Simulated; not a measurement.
A first try at an equation of state with a fit of InAs, space group Fm-3m, using the program's Python interface.

`eos_inas.py`:
```python
"""Bulk modulus of InAs from an E(V) curve."""

from dataclasses import dataclass

import dft as az
import numpy as np
from scipy.optimize import curve_fit


@dataclass
class Options:
    xc: str = "r2SCAN"
    kgrid: tuple[int, ...] = (6, 6, 6)


opts = Options()

vectors0 = np.array([
    [0.0, 2.877304, 2.877304],
    [2.877304, 0.0, 2.877304],
    [2.877304, 2.877304, 0.0],
])
sites = [
    ("In", (0.5, 0.5, 0.5)),
    ("As", (0.0, 0.0, 0.0)),
]


def make_crystal(cell):
    crystal = az.Crystal(lattice=az.Lattice.of(cell))
    for symbol, position in sites:
        crystal = crystal.atom(symbol, position)
    return crystal

def vinet(v, e0, v0, b0, b1):
    eta = (v / v0) ** (1 / 3)
    return e0 + 2 * b0 * v0 / (b1 - 1) ** 2 * (2 - (5 + 3 * b1 * (eta - 1) - 3 * eta) * np.exp(-1.5 * (b1 - 1) * (eta - 1)))


def main() -> None:
    # uniform scaling of the cell
    volumes, energies = [], []
    for scale in np.linspace(0.88, 1.12, 7):
        cell = vectors0 * scale ** (1 / 3)
        job = (
            make_crystal(cell).calculation()
            .occupations(az.OccupationsMethod.FIXED)
            .functional(opts.xc)
            .basis(21 * az.Ha)
            .kpoints(*opts.kgrid)
        )
        summary = job.run(threads=1).report
        volumes.append(abs(np.linalg.det(cell)) / len(sites))
        energies.append(summary["free_energy_ev"] / len(sites))
        print(f"V = {volumes[-1]:8.4f} A^3/atom  F = {energies[-1]:.5f} eV/atom")

    guess = (min(energies), volumes[int(np.argmin(energies))], 0.5, 4.5)
    (e0, v0, b0, b1), _ = curve_fit(vinet, np.array(volumes), np.array(energies), p0=guess, maxfev=20000)
    print(f"Vinet fit: V0 = {v0:.4f} A^3/atom, B0 = {160.21766 * b0:.1f} GPa, B1 = {b1:.2f}")
    print("largest residual", round(1000 * float(np.abs(vinet(np.array(volumes), e0, v0, b0, b1) - energies).max()), 3), "meV/atom")


if __name__ == "__main__":
    main()
```

```console
$ python eos_inas.py
RunWarning: iter 1: σ=0 fill of 14 bands saw a band overlap (occupied 12.0449 eV > unoccupied 8.9777 eV) — on an unconverged iterate often a transient of an unconverged empty band; one that stands at the close is told there (band_overlap_at_count); if the run [...]
RunWarning: the bands overlap at the fill by count (14 filled at each k-point of a channel): the highest filled level, 12.182089 eV at k-index 8, stands 3.1634 eV over the lowest empty one, 9.018716 eV at k-index 12, so that a fill of the lowest levels lies [...]
V =  20.9623 A^3/atom  F = -5238.16374 eV/atom
RunWarning: a fill by count may have filled part of one level: at k-index 12 the highest filled band, 8.400052 eV, and the lowest empty band, 8.400052 eV, stand 1.776e-15 eV apart, within the solve's uncertainty, 3.162e-4 eV. If they are one level, whatever [...]
V =  21.9152 A^3/atom  F = -5238.19844 eV/atom
V =  22.8680 A^3/atom  F = -5238.21042 eV/atom
V =  23.8208 A^3/atom  F = -5238.20421 eV/atom
V =  24.7737 A^3/atom  F = -5238.18503 eV/atom
V =  25.7265 A^3/atom  F = -5238.15459 eV/atom
V =  26.6794 A^3/atom  F = -5238.11540 eV/atom
Vinet fit: V0 = 23.0001 A^3/atom, B0 = 69.3 GPa, B1 = 4.84
largest residual 0.361 meV/atom
```
(Warnings from the package without file and line, shortened, repeats left out.)

The script ran to its end, but the result can't be trusted. Why?

The fault: fixed occupations, though the bands overlap at this level of theory. The correction:

```diff
--- before
+++ after
@@ -11,2 +11,4 @@
 class Options:
+    smearing: str = "fermi_dirac"
+    sigma: float = 0.05
     xc: str = "r2SCAN"
@@ -46,3 +48,3 @@
             make_crystal(cell).calculation()
-            .occupations(az.OccupationsMethod.FIXED)
+            .occupations(opts.smearing, width=opts.sigma)
             .functional(opts.xc)
```

The mended script runs so:

```console
$ python eos_inas.py
V =  20.9623 A^3/atom  F = -5238.31385 eV/atom
V =  21.9152 A^3/atom  F = -5238.34990 eV/atom
V =  22.8680 A^3/atom  F = -5238.36233 eV/atom
V =  23.8208 A^3/atom  F = -5238.35713 eV/atom
V =  24.7737 A^3/atom  F = -5238.33772 eV/atom
V =  25.7265 A^3/atom  F = -5238.30677 eV/atom
V =  26.6794 A^3/atom  F = -5238.26685 eV/atom
Vinet fit: V0 = 23.0344 A^3/atom, B0 = 70.5 GPa, B1 = 4.64
largest residual 0.245 meV/atom
```

What to keep in mind:
- Absolute energies stand on the zero of these potentials, so only differences at equal settings mean something.
- The mesh is modest for a metal, so energies can be off by several to tens of meV an atom and pressures by half a GPa or more; differences at equal mesh fare better.
- This is a high-temperature or high-pressure form, not the ambient phase.
- This cell is a computed structure, which may not be the phase found in nature.
- Hardware and time: 19 s on 1 thread of Arm Neoverse V2, with other jobs on the host, peak memory 0.57 GiB.
